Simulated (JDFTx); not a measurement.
# AgCl (Chlorargyrite) (Fm-3m) in JDFTx: reference runs, part 2 of 2

JDFTx 1.7.0 (patched build). The steps go on from the part before.

### 5 Equation of state, PBE, 19.64 Å³/atom (volume scaled by 0.96)

Contents of AgCl.in:

```
lattice \
    0.0000000000     5.0985491320     5.0985491320 \
    5.0985491320     0.0000000000     5.0985491320 \
    5.0985491320     5.0985491320     0.0000000000
coords-type Lattice
ion Ag     0.0000000000     0.0000000000     0.0000000000 1
ion Cl     0.5000000000     0.5000000000     0.5000000000 1

ion-species pseudo/Ag.upf
ion-species pseudo/Cl.upf
elec-cutoff 41 328
elec-ex-corr gga-PBE
kpoint-folding 8 8 8
elec-smearing Fermi 0.0018374661
elec-n-bands 19
electronic-SCF nIterations 100 energyDiffThreshold 1e-09
electronic-minimize nIterations 30 energyDiffThreshold 1e-7
forces-output-coords Cartesian

dump-name run.$VAR
dump End Ecomponents EigStats BandEigs Kpoints Forces Stress
```

Launch:

```console
jdftx -c 1 -i AgCl.in -o AgCl.out
```

It converged, with:

```
Free energy            : -4421.1428 eV
Pressure               : 6.6 GPa
Band gap on the k mesh : 0.91 eV, indirect (least direct gap 3.47 eV)
Loewdin charges        : Ag +0.56; Cl -0.47 e
```

### 6 Equation of state, PBE, 20.05 Å³/atom (volume scaled by 0.98)

Changes to AgCl.in since step 5:

```diff
@@ -1,5 +1,5 @@
 lattice \
-    0.0000000000     5.0985491320     5.0985491320 \
-    5.0985491320     0.0000000000     5.0985491320 \
-    5.0985491320     5.0985491320     0.0000000000
+    0.0000000000     5.1337126509     5.1337126509 \
+    5.1337126509     0.0000000000     5.1337126509 \
+    5.1337126509     5.1337126509     0.0000000000
 coords-type Lattice
```

Potentials or basis: PseudoDojo-SR-PBE-0.5-standard.

Launch:

```console
jdftx -c 1 -i AgCl.in -o AgCl.out
```

Results (log left out):

- Free energy: -4421.1732 eV
- Pressure: 5.1 GPa
- Band gap on the k mesh: 0.91 eV, indirect (least direct gap 3.40 eV)
- Loewdin charges: Ag +0.56; Cl -0.47 e

### 7 Equation of state, PBE, 20.46 Å³/atom

Changes to AgCl.in since step 6:

```diff
@@ -1,5 +1,5 @@
 lattice \
-    0.0000000000     5.1337126509     5.1337126509 \
-    5.1337126509     0.0000000000     5.1337126509 \
-    5.1337126509     5.1337126509     0.0000000000
+    0.0000000000     5.1684009509     5.1684009509 \
+    5.1684009509     0.0000000000     5.1684009509 \
+    5.1684009509     5.1684009509     0.0000000000
 coords-type Lattice
```

Launch:

```console
jdftx -c 1 -i AgCl.in -o AgCl.out
```

It converged, with:

```yaml
Free_energy: -4421.1964 eV
Pressure: 3.8 GPa
Band_gap_on_the_k_mesh: 0.91 eV, indirect (least direct gap 3.32 eV)
Loewdin_charges: Ag +0.56; Cl -0.48 e
```

### 8 Equation of state, PBE, 20.87 Å³/atom (volume scaled by 1.02)

Changes to AgCl.in since step 7:

```diff
@@ -1,5 +1,5 @@
 lattice \
-    0.0000000000     5.1684009509     5.1684009509 \
-    5.1684009509     0.0000000000     5.1684009509 \
-    5.1684009509     5.1684009509     0.0000000000
+    0.0000000000     5.2026297692     5.2026297692 \
+    5.2026297692     0.0000000000     5.2026297692 \
+    5.2026297692     5.2026297692     0.0000000000
 coords-type Lattice
```

Launch:

```console
jdftx -c 1 -i AgCl.in -o AgCl.out
```

The run converged. Its results:

```yaml
Free_energy: -4421.2134 eV
Pressure: 2.7 GPa
Band_gap_on_the_k_mesh: 0.91 eV, indirect (least direct gap 3.25 eV)
Loewdin_charges: Ag +0.56; Cl -0.48 e
```

### 9 Equation of state, PBE, 21.28 Å³/atom (volume scaled by 1.04)

Changes to AgCl.in since step 8:

```diff
@@ -1,5 +1,5 @@
 lattice \
-    0.0000000000     5.2026297692     5.2026297692 \
-    5.2026297692     0.0000000000     5.2026297692 \
-    5.2026297692     5.2026297692     0.0000000000
+    0.0000000000     5.2364140260     5.2364140260 \
+    5.2364140260     0.0000000000     5.2364140260 \
+    5.2364140260     5.2364140260     0.0000000000
 coords-type Lattice
```

Potentials or basis: PseudoDojo-SR-PBE-0.5-standard.

Launch:

```console
jdftx -c 1 -i AgCl.in -o AgCl.out
```

Results (log left out):

```yaml
Free_energy: -4421.2248 eV
Pressure: 1.6 GPa
Band_gap_on_the_k_mesh: 0.91 eV, indirect (least direct gap 3.19 eV)
Loewdin_charges: Ag +0.56; Cl -0.49 e
```

### 10 Equation of state, PBE, 21.69 Å³/atom (volume scaled by 1.06)

Changes to AgCl.in since step 9:

```diff
@@ -1,5 +1,5 @@
 lattice \
-    0.0000000000     5.2364140260     5.2364140260 \
-    5.2364140260     0.0000000000     5.2364140260 \
-    5.2364140260     5.2364140260     0.0000000000
+    0.0000000000     5.2697678809     5.2697678809 \
+    5.2697678809     0.0000000000     5.2697678809 \
+    5.2697678809     5.2697678809     0.0000000000
 coords-type Lattice
```

Launch:

```console
jdftx -c 1 -i AgCl.in -o AgCl.out
```

Results (log left out):

| Quantity | Value |
| --- | --- |
| Free energy | -4421.2311 eV |
| Pressure | 0.7 GPa |
| Band gap on the k mesh | 0.92 eV, indirect (least direct gap 3.13 eV) |
| Loewdin charges | Ag +0.57; Cl -0.49 e |

### 11 Equation of state, PBE

Potentials or basis: PseudoDojo-SR-PBE-0.5-standard.

This step only gathers the single runs of the series.

What came out:

```yaml
Equilibrium_volume: "22.08 Å³/atom (rough: see the caveat)"
Bulk_modulus: 42 GPa (rough)
```

Energy against volume, from the lowest point:
```
volume (Å³/atom)  energy (meV/atom)
          19.231              63.35
          19.640              44.17
          20.049              28.99
          20.458              17.34
          20.868               8.86
          21.277               3.17
          21.686               0.00
```

Caveat: the minimum lies near or beyond the end of the volumes run.

### 12 The runs side by side

| task | cell | further solve for the empty bands | gap on the mesh (eV) | pressure (GPa) |
| --- | --- | --- | --- | --- |
| single point | as given | yes | 0.91 | 3.8 |
| single point | atoms moved at random, drawn with an rms of 0.05 Å | yes | 0.90 | 3.9 |
| equation of state | as given | - | - | - |

Alike in all rows: level PBE; potentials or basis PseudoDojo-SR-PBE-0.5-standard; no spin polarisation; k mesh 8 × 8 × 8; cutoff (eV) 1116; smearing fermi-dirac 0.05 eV.

Caveats: the minimum lies near or beyond the end of the volumes run (some runs).

Absolute energies hang on the potentials; compare differences alone.

### 13 Against experiment

Step 2. Against the measured gap of AgCl, 3.249 eV (indirect; a printed reference work, data compilation), the calculated 0.91 eV is off by -2.34 eV. So large a miss can be the level of theory's own, or it may mean another phase, state or a wrong row. Spin-orbit coupling on Ag is left out. The value is that of PBE on a finite k mesh, which can miss the band edges, without temperature or zero-point motion. Semilocal functionals fall short of measured gaps as a rule.
